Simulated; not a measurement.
# NaTiO2 (R-3m): band structure with BLYP

Aim: the band structure of NaTiO2 with BLYP.

All numbers are computed with an electronic-structure code; they aren't measurements. Logs are shortened: lines on timing, memory, paths and dates and some standing lists are left out, and cuts for length are marked.

### Step 1. Starting point

The structure is trigonal, space group R-3m (No. 166). The conventional cell has a = 3.013 Å, b = 3.013 Å, c = 16.197 Å, α = 90.00°, β = 90.00°, γ = 120.00°. Around Ti (site symmetry -3m) lie 6 O at 2.07 Å. Na (site symmetry -3m) has 6 O at 2.35 Å as nearest neighbours. Around O (site symmetry 3m) lie 3 Ti at 2.07 Å and 3 Na at 2.35 Å.

The cell comes from a database or a generator and needn't be the stable form of this composition.

### Step 2. Band structure, BLYP

File input.yaml:

```yaml
crystal:
  lattice:
    - [1.50659145, 0.8698309792, 5.3990454898]
    - [-1.50659145, 0.8698309792, 5.3990454898]
    - [0.0, -1.7396619584, 5.3990454898]
  atoms:
    - { symbol: Ti, position: [0.5, 0.5, 0.5] }
    - { symbol: Na, position: [0.0, 0.0, 0.0] }
    - { symbol: O, position: [0.23619639, 0.23619639, 0.23619639] }
    - { symbol: O, position: [0.76380361, 0.76380361, 0.76380361] }
hamiltonian:
  xc: blyp
  pseudopotentials: { kind: paw }
kpoints:
  mp_grid: { grid: [10, 10, 10] }
  band_path:
    path:
      - [[0.0, 0.0, 0.0], [0.5, 0.0, 0.0], [0.5, 0.1839705871, -0.1839705871]]
      - [[0.8160294129, 0.5, 0.1839705871], [0.5, 0.5, 0.5], [0.0, 0.0, 0.0], [0.3419852936, 0.0, -0.3419852936]]
      - [[0.6580147064, 0.3419852936, 0.0], [0.5, 0.5, 0.0], [0.6580147064, 0.6580147064, 0.1839705871], [0.5, 0.5, 0.5]]
      - [[0.5, 0.0, 0.0], [0.8160294129, 0.3419852936, 0.3419852936]]
    npoints: 14
scf:
  occupations: { method: fermi_dirac, width: 0.05 }
  n_extra_bands: 10
output:
  forces: true
  stress: true
  eigenvalues: true
  fatbands: false
```

Potentials or basis: built-in PAW.

Started as:

```sh
$ dft run input.yaml --threads 2 --pin off --max-ram 5632MiB --backend cpu --events-out ev --progress --plain --runs-dir out
```

The log of the run:

```text
Warning: RAYON_NUM_THREADS=2 ignored (pool sized by the plan → 2); use --threads N
basis.fft_grid_basis auto: the FFT boxes are laid along the combinations [[1, 0, -1], [0, 1, -1], [0, 0, 1]] of the cell's own vectors, 3.013, 3.013 and 5.672 Å long. The dense box has 24×24×40 points. Along the cell's own vectors, as sized, it would have 40×40×40, 2.78 times as many. Of the 12 symmetry operations that the crystal satisfies within crystal.symmetry.tolerance (time reversal apart; of a slab, those that keep its plane) the dense box along the cell's own vectors carries 12, and the one as laid loses 8 of those. basis.fft_grid_basis: typed keeps the cell's own vectors: state it where this run's energies or levels are differenced outside the engine with another run's, or held beside a run that keeps those vectors.
scf.n_extra_bands = 10 over 17 filled bands (N_el = 33.0): the run solves 27 bands
Engine: dft, x86_64-unknown-linux-gnu
Pseudopotentials: kind: paw
Pseudopotential: Ti, paw, valence charge 12, recommended cutoff 420 eV (normal), Ti.paw
Pseudopotential: Na, paw, valence charge 9, recommended cutoff 420 eV (normal), Na.paw
Pseudopotential: O, paw, valence charge 6, recommended cutoff 420 eV (normal), O.paw
Functional definition: BLYP
  parameter beta = 0.0042
  parameter a = 0.04918
  parameter b = 0.132
  parameter c = 0.2533
  parameter d = 0.349
  exchange = b88_x(beta = beta)
  correlation = lyp_c(a = a, b = b, c = c, d = d)
Crystal: 4 atoms, lattice volume = 42.452 Å³
Basis set: ecut = 420 eV, 799 PW (Γ), FFT grids on a1−a3, a2−a3, a3, exchange–correlation on 48×48×80 points (8 copies of the dense FFT grid, shifted against one another)
Bands: 27, of which v1, the nominal top of the filled ones, is band 17 counted from 1 (16 counted from 0)
Symmetry: 12 space group operations
Space group: R-3m (ITA 166), of the structure as read, at distance tolerance 3.5e-5 Å
k-points: 116 of 1000
Non-local potential: Ti, projectors of the file, l = 0: 3, l = 1: 2, l = 2: 3, l = 3: 1
Non-local potential: Na, projectors of the file, l = 0: 3, l = 1: 2, l = 2: 1
Non-local potential: O, projectors of the file, l = 0: 2, l = 1: 2, l = 2: 1
PAW form: soft (Blöchl's): semilocal exchange-correlation on the pseudo side does not see the compensation charge
PAW frozen core: Ti, regenerated for the run's functional, and the local potential with it (the file was generated under x = pbe(κ = 0.804, μ = 0.2195149727645171), c = pbe(β = 0.06672455060314922))
PAW frozen core: Na, regenerated for the run's functional, and the local potential with it (the file was generated under x = pbe(κ = 0.804, μ = 0.2195149727645171), c = pbe(β = 0.06672455060314922))
PAW frozen core: O, regenerated for the run's functional, and the local potential with it (the file was generated under x = pbe(κ = 0.804, μ = 0.2195149727645171), c = pbe(β = 0.06672455060314922))
PAW one-centre angular grid: Ti, 590 points (default); XC on 64 Gauss nodes
PAW one-centre angular grid: Na, 110 points (default); XC on 96 Gauss nodes
PAW one-centre angular grid: O, 110 points (default); XC on 64 Gauss nodes
Initial density: superposition of atomic densities (neutral atoms: chi_scale 0, normalization atom), corrected by the library's trained network
Initial wavefunctions: pseudopotential atomic-orbital guess
Functional: x = b88, c = lyp
SCF iter   1: F=—  HF=-5139.307096 eV  |F-HF|=—  |Δ(HF+E_count)|=         —  Δρ=1.83e-2  dr2=1.07e-1  ethr=1.77e-3  ⟨swp⟩=5.7  Hψ=14410  notcnv=0  defer=115
preconditioner: auto → LDOS  [metal: Δε(μ)=0.004 eV  Ē_g=19.515 eV  σ=0.050 eV  W_gap=0.02  n_scr=16 (ndim 8)  ℏωp=27.3 eV  f_vac=0.034  D(μ)=2.53/eV (n_scr^D=28)  β→1.0]
SCF iter   2: F=—  HF=-5139.291328 eV  |F-HF|=—  |Δ(HF+E_count)|=   1.58e-2  Δρ=1.30e-2  dr2=4.11e-2  ethr=3.24e-4  ⟨swp⟩=2.0  Hψ=5947  notcnv=0  defer=318
SCF iter   3: F=—  HF=-5139.279360 eV  |F-HF|=—  |Δ(HF+E_count)|=   1.20e-2  Δρ=1.32e-3  dr2=7.20e-4  ethr=1.24e-4  ⟨swp⟩=2.0  Hψ=4656  notcnv=0  defer=318
SCF iter   4: F=—  HF=-5139.279332 eV  |F-HF|=—  |Δ(HF+E_count)|=   2.84e-5  Δρ=3.00e-4  dr2=4.14e-5  ethr=2.18e-6  ⟨swp⟩=2.4  Hψ=3805  notcnv=0  defer=318
SCF iter   5: F=—  HF=-5139.279313 eV  |F-HF|=—  |Δ(HF+E_count)|=   1.87e-5  Δρ=8.89e-5  dr2=3.09e-6  ethr=1.25e-7  ⟨swp⟩=2.0  Hψ=4142  notcnv=0  defer=318
SCF iter   6: F=—  HF=-5139.279313 eV  |F-HF|=—  |Δ(HF+E_count)|=   4.09e-7  Δρ=2.39e-5  dr2=2.07e-7  ethr=9.36e-9  ⟨swp⟩=2.0  Hψ=3941  notcnv=0  defer=318
SCF iter   7: F=-5139.279313 eV  HF=-5139.279313 eV  |F-HF|=8.22e-9  |Δ(HF+E_count)|=   3.50e-8  Δρ=8.25e-6  dr2=1.92e-8  ethr=3.03e-10  ⟨swp⟩=8.1  Hψ=12847  notcnv=0
SCF 1 converged in 7 iterations: F = -5139.279313 eV  dr2 = 1.92e-8
NSCF: frozen V_eff on 130 k-points
SCF converged after 7 iterations
Free energy (F): -5139.279313 eV
Harris-Foulkes:  -5139.279313 eV  (|F-HF|=8.22e-9)
Internal energy: -5139.258122 eV  (E = F + TS)
E sigma→0 (E₀):  -5139.268718 eV
Entropy (-TS):   -0.021192 eV (-5.298 meV/atom)
Fermi energy:    12.139637 eV
--- Per-component energies (eV) ---
  E_band       = -324.914357
  E_kinetic    = 748.320067
  E_local      = -2513.718710  (includes V_loc(G=0)·N_el)
  E_nonlocal   = 217.806481
  E_hartree    = 931.454861
  E_xc         = -283.429322
  E_vxc        = -359.151378  (∫ρ·V_xc dr)
  E_paw        = -1643.710707  (= ΣΔE_a)
  E_vpaw       = -281.092064  (= ΣTr[D̂ρ^β])
  E_aug_tail   = 0.005195  (compensation charges beyond the density's cutoff)
  E_ewald      = -2596.010933
  E_core_change = 0.024946  (= ΣΔE_core)
  E_smearing   = -0.021192  (= −TS)
  E_closure    = -0.000000  (closes the sum)
  Σ components = -5139.279313   (vs F -5139.279313, Δ=0.00e0)
--- Forces (eV/Å), atoms counted from 1 ---
  atom   1  Ti     0.00000000     0.00000000    -0.00000000
  atom   2  Na     0.00000000     0.00000000     0.00000000
  atom   3  O      0.00000000    -0.00000000     0.33979015
  atom   4  O     -0.00000000     0.00000000    -0.33979015
  max |Σ_I F_I| component: 5.51e-29 eV/Å
--- Stress (GPa, compression-positive) ---
        4.696760       0.000000       0.000000
        0.000000       4.696760      -0.000000
        0.000000      -0.000000       8.941610
  P = ⅓ Tr σ = 6.1117 GPa (61.117 kbar)
--- Band table (eV; the first three rows and the last of 116) ---
  k-point 0: bands = ["-46.1766", "-40.6304", "-22.4990", "-22.3422", "-22.3422", "-12.7726", "-12.6383", "-12.6383", "-8.3189", "-7.0572", "4.5151", "6.2468", "6.2468", "7.9145", "8.3630", "8.3630", "12.2606", "12.2606", "12.8826", "14.3757", "15.0809", "15.0809", "18.4401", "20.3147", "26.6613", "28.0805", "28.0805"]
  k-point 1: bands = ["-46.1707", "-40.6282", "-22.4872", "-22.3905", "-22.3516", "-12.7643", "-12.6644", "-12.6431", "-8.2101", "-7.0925", "4.6787", "6.0626", "6.2990", "7.8849", "8.0286", "8.2176", "12.2521", "12.4249", "12.9179", "14.6533", "15.0510", "15.0860", "18.9225", "20.4425", "25.8887", "26.9703", "28.1694"]
  k-point 2: bands = ["-46.1552", "-40.6225", "-22.5164", "-22.4546", "-22.3763", "-12.7437", "-12.7289", "-12.6554", "-7.9328", "-7.1739", "5.0850", "5.7914", "6.4170", "6.8674", "7.9142", "8.0849", "12.1363", "12.7878", "13.0762", "14.5030", "15.1255", "16.0240", "19.7368", "20.8858", "24.5670", "25.5510", "28.0434"]
  k-point 115: bands = ["-46.1766", "-40.6304", "-22.4981", "-22.3422", "-22.3422", "-12.7937", "-12.6384", "-12.6384", "-8.0976", "-7.2888", "5.2799", "6.2842", "6.2842", "6.7024", "8.2938", "8.2938", "12.2725", "12.2725", "12.9480", "15.1254", "15.1254", "16.1084", "17.0140", "20.0330", "26.3144", "27.3187", "27.3187"]
```

Wall time 6.9 s (2 threads of Intel Xeon at 2.70GHz, shared host); peak memory 0.43 GiB.

What came out:

| Item | Value |
| --- | --- |
| Free energy | -5139.2793 eV |
| Pressure | 6.1 GPa |
| Largest force | 0.340 eV/Å |
| Band gap on the k mesh | none (metal or under the smearing width) |

Forces in eV/Å, atoms in the order of the input:
```
Ti   0.000  0.000  0.000
Na   0.000  0.000  0.000
O    0.000  0.000  0.340
O    0.000  0.000 -0.340
```

Stress tensor (GPa, compression positive):
```
4.70 0.00 0.00
0.00 4.70 0.00
0.00 0.00 8.94
```

Levels at the corners of the path, in eV from the Fermi level:
```
point  band 12  band 13  band 14  band 15  band 16  band 17  band 18  band 19  band 20  band 21
    Γ    -5.89    -5.89    -4.23    -3.78    -3.78     0.12     0.12     0.74     2.24     2.94
    L    -6.24    -5.85    -5.68    -4.95    -4.55    -0.46     1.33     1.41     3.05     3.25
   B1    -6.59    -6.15    -5.50    -5.33    -4.96     0.50     0.85     1.05     3.08     3.10
    B    -6.59    -6.15    -5.50    -5.33    -4.96     0.50     0.85     1.05     3.08     3.10
    Z    -5.86    -5.86    -5.44    -3.85    -3.85     0.13     0.13     0.81     2.99     2.99
    Γ    -5.89    -5.89    -4.23    -3.78    -3.78     0.12     0.12     0.74     2.24     2.94
    X    -6.51    -6.22    -5.45    -5.36    -5.00     0.53     0.93     0.97     3.08     3.10
    Q    -6.51    -6.22    -5.45    -5.36    -5.00     0.53     0.93     0.97     3.08     3.10
    F    -6.30    -5.68    -5.56    -4.71    -4.56    -0.71     1.33     1.43     3.23     3.27
   P1    -6.33    -5.68    -5.58    -4.75    -4.55    -0.65     1.33     1.41     3.12     3.26
    Z    -5.86    -5.86    -5.44    -3.85    -3.85     0.13     0.13     0.81     2.99     2.99
    L    -6.24    -5.85    -5.68    -4.95    -4.55    -0.46     1.33     1.41     3.05     3.25
    P    -6.33    -5.68    -5.58    -4.75    -4.55    -0.65     1.33     1.41     3.12     3.26
```

Caveat: the pressure holds a Pulay correction of +0.7 GPa for the finite cutoff; an odd number of electrons without spin polarisation forces a metal; a magnetic or distorted state may lie lower; semilocal functionals often make such compounds metallic where correlation or magnetic order opens a gap, which also shifts bond lengths; the PAW data sets come from PBE, with cores solved anew for the run's functional, which leaves a small shift of forces and pressure.
